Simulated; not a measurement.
RbCl: strain energy, fitted

RbCl, Pm-3m, a = 3.998 Å. This isn't the usual stable structure of the compound. The program: PBE, PAW, 420 eV, Γ-centred 6×6×6 mesh on 2 atoms, Gaussian smearing 0.02 eV; no spin polarisation. Series: biaxial strain in the a-b plane, c and atoms relaxed; x is the strain in per cent. y is the free energy over the unstrained cell, V0 = 31.964 Å³/atom.

```
x (%) y (meV/atom)
 -4.5         19.71
 -3.0          8.67
 -1.5          2.21
  0.0          0.00
  1.5          1.67
  3.0          6.90
  4.5             ?
```

Q: Fit y = c2 x² + c3 x³ to the other rows, turn c2 into a modulus, and predict the missing energy.

A: Least squares on the rows shown. y = 0.85363 x² − 0.027645 x³. In eV per unit strain² c2 is 8.536; M is the biaxial modulus (E = M V0 ε²): 8.536 × 160.2 / (31.964) = 43 GPa. The unstrained cell keeps some stress along the strain, worth a slope of -0.17 meV/atom per %, which the form leaves out. With a term in x⁴ added, the coefficient of x² becomes 0.8930, 5 % more, which shows how far this figure hangs on the form. At x = 4.5 the fit asked for gives 14.77 meV/atom. The run gave 15.38 meV/atom, so the fit is 0.61 meV/atom too low, 3.1 % of the span of the series, against an rms of 0.16 meV/atom on the fitted rows. The row lies outside the fitted range. With a term in x⁴ added, a fit to the same known rows predicts 13.69 meV/atom, further off still.

Cost: 14 of the runs behind this (inputs of 2 atoms) needed 1 to 8.6 s of wall time each (median 5.5 s), on one thread (processor not recorded). Among them: PBE single point, 1 s; PBE cell relaxation (6 runs), 6.7 to 8.6 s each. This isn't a like-for-like benchmark. The program was a development build.
